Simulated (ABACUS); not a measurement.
CdTe:

```
Te Cd
1.0
     0.00000    3.20500    3.20500
     3.20500    0.00000    3.20500
     3.20500    3.20500    0.00000
Te Cd
1 1
Direct
  0.75000 0.75000 0.75000
  0.00000 0.00000 0.00000
```

Base run:

| Quantity | Value |
| --- | --- |
| Program | ABACUS 3.10.1 |
| Functional | LDA |
| Potentials or basis | PseudoDojo NC SR 0.4.1 LDA stringent |
| Cutoff | 1401 eV |
| Density cutoff | 5606 eV |
| Basis | plane waves |
| k mesh | 6 × 6 × 6 |
| Occupations | fermi-dirac, width 0.05 eV |
| Spin | no spin polarisation |

Its results: band gap on the k mesh 0.61 eV, direct.

The run is repeated on the same cell with these changes: functional from LDA to BLYP; potentials or basis from PseudoDojo NC SR 0.4.1 LDA stringent to PseudoDojo NC SR 0.4.1 PBE standard; valence electrons from 44 to 36. What comes out?

Band gap on the k mesh 0.78 eV, direct.

Caveats: spin-orbit coupling is left out, which moves the levels of the heavy elements.

Wall times with 2 atoms in the input: BLYP band structure, 16 s on 4 MPI ranks of Intel Xeon Platinum 8559C (Emerald Rapids); LDA band structure, 18 s on 4 MPI ranks of Intel Xeon 6975P-C (Granite Rapids). The times give a sense of scale, and aren't a controlled comparison. The hosts were shared with other jobs.
